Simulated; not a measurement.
# Al3Ni2: the cost of one run

Computed with an electronic-structure code (DFT PBE, scalar-relativistic, plane waves, PAW, unless a step's input says otherwise).

## (1) The system as given

The structure is trigonal, space group P-3m1 (No. 164). Conventional cell: a = 3.994 Å, b = 3.994 Å, c = 30.197 Å, α = 90.00°, β = 90.00°, γ = 120.00°. Around Al (site symmetry 3m) lie 4 Ni at 2.43 to 2.51 Å. Ni (site symmetry 3m) has 7 Al at 2.41 to 2.51 Å and 3 Ni at 2.71 Å as nearest neighbours. Al (site symmetry 3m) is surrounded by 6 Ni at 2.41 Å. Ni (site symmetry 3m) has 8 Al at 2.41 to 2.51 Å and 3 Ni at 2.71 Å as nearest neighbours. Al (site symmetry 3m) has 5 Ni at 2.43 to 2.51 Å and 3 Al at 2.72 Å as nearest neighbours. Al (site symmetry -3m) is surrounded by 6 Ni at 2.41 Å.

Structure file:

```
CELL_PARAMETERS angstrom
3.99420 0.00000 0.00000
-1.99710 3.45907 0.00000
0.00000 0.00000 30.19704
ATOMIC_POSITIONS crystal
Al 0.33333 0.66667 0.28148
Ni 0.66667 0.33333 0.31468
Al 0.00000 0.00000 0.33837
Ni 0.33333 0.66667 0.36206
Al 0.66667 0.33333 0.39525
Al 0.33333 0.66667 0.44312
Ni 0.66667 0.33333 0.47631
Al 0.00000 0.00000 0.50000
Ni 0.33333 0.66667 0.52369
Al 0.66667 0.33333 0.55688
Al 0.33333 0.66667 0.60475
Ni 0.66667 0.33333 0.63794
Al 0.00000 0.00000 0.66163
Ni 0.33333 0.66667 0.68532
Al 0.66667 0.33333 0.71852
```

Slab cut from the bulk at the bulk's listed lattice constants, lower half held.

## (2) Relaxing the atoms

Contents of input.yaml:

```yaml
crystal:
  lattice:
    - [3.99419573, 0.0, 0.0]
    - [-1.99709786, 3.45907497, 0.0]
    - [0.0, 0.0, 30.1970407566]
  atoms:
    - { symbol: Al, position: [0.33333333, 0.66666666, 0.2814845358] }
    - { symbol: Ni, position: [0.66666667, 0.33333334, 0.3146752309], spin: 2.0 }
    - { symbol: Al, position: [0.0, 0.0, 0.3383662194] }
    - { symbol: Ni, position: [0.33333333, 0.66666666, 0.3620571975], spin: 2.0 }
    - { symbol: Al, position: [0.66666667, 0.33333334, 0.3952478926] }
    - { symbol: Al, position: [0.33333333, 0.66666666, 0.4431183268] }
    - { symbol: Ni, position: [0.66666667, 0.33333334, 0.4763090115], spin: 2.0 }
    - { symbol: Al, position: [0.0, 0.0, 0.5] }
    - { symbol: Ni, position: [0.33333333, 0.66666666, 0.5236909885], spin: 2.0 }
    - { symbol: Al, position: [0.66666667, 0.33333334, 0.5568816732] }
    - { symbol: Al, position: [0.33333333, 0.66666666, 0.6047521074] }
    - { symbol: Ni, position: [0.66666667, 0.33333334, 0.6379428025], spin: 2.0 }
    - { symbol: Al, position: [0.0, 0.0, 0.6616337806] }
    - { symbol: Ni, position: [0.33333333, 0.66666666, 0.6853247691], spin: 2.0 }
    - { symbol: Al, position: [0.66666667, 0.33333334, 0.7185154642] }
basis:
  ecutwfc: 420.0
  fft_grid_basis: typed
kpoints:
  mp_grid: { grid: [9, 9, 1] }
hamiltonian:
  xc: pbe
scf:
  occupations: { method: gaussian, width: 0.1 }
output:
  forces: true
  eigenvalues: true
  populations: true
efield:
  axis: 3
  dipole_correction: true
  ramp_width: 0.04
magnetization:
  spin_polarized: true
relax:
  adjacent_minimum: "off"
  f_tol: 0.04
  max_steps: 40
  constraints: [{ sites: [0, 1, 2, 3, 4, 5, 6] }]
```

Command:

```console
dft run input.yaml --threads 2 --pin off --max-ram 4423MiB --backend cpu --events-out ev --progress --plain --runs-dir out
```

Q: Estimate wall time and peak memory on 2 threads of AMD EPYC 9R45 (Zen 5), shared host.

About 90 s, with a peak of 1.3 GiB.
